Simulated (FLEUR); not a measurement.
TaRu:

```
Ta Ru
1.0
     3.18700    0.00000    0.00000
     0.00000    3.18700    0.00000
     0.00000    0.00000    3.18700
Ta Ru
1 1
Direct
  0.50000 0.50000 0.50000
  0.00000 0.00000 0.00000
```

```yaml
Program: FLEUR MaX-R8.1 (later development tree)
Task: single point
Functional: PBE
Potentials_or_basis: all-electron
Basis: FLAPW
Kmax: 4.28 1/bohr
k_mesh: 8 × 8 × 8
Occupations: fermi-dirac, width 0.05 eV
Spin: no spin polarisation
Gmax: 13.3 1/bohr
Muffin-tin_radii: Ta 2.4, Ru 2.29 bohr
lmax: Ta 10, Ru 9
Local_orbitals_a_species: Ta 4, Ru 5
Max_iterations: 60
Mixing_factor: 0.05
Mixer: Anderson
Mixer_history: 15
Density_convergence: 1e-05 me/bohr^3
```

On this cell: largest force zero by symmetry; band gap on the k mesh none (metal or under the smearing width).

The same run follows on a disturbed copy (atoms moved at random, drawn with an rms of 0.05 Å):

```
CELL_PARAMETERS angstrom
3.18700 0.00000 0.00000
0.00000 3.18700 0.00000
0.00000 0.00000 3.18700
ATOMIC_POSITIONS crystal
Ta 0.48425 0.49952 0.50697
Ru 0.99765 0.98340 0.00617
```

Problem. What changes?

Solution. The energy (extrapolated to zero smearing) moves by +4.4 meV/atom; largest force 0.265 eV/Å; band gap on the k mesh none (metal or under the smearing width).

Forces on the atoms (eV/Å):
```
Ta   0.171 -0.202 -0.011
Ru  -0.171  0.202  0.011
```

Run times: of two timed runs behind this (PBE single point; inputs of 2 atoms), the shorter took 53 s of wall time and the longer 17 min, on one thread of Intel Xeon Platinum 8488C (Sapphire Rapids). Launch command: `inpgen -f crystal.txt -profile fastHighL; fleur_MPI`. The hosts were shared with other jobs.
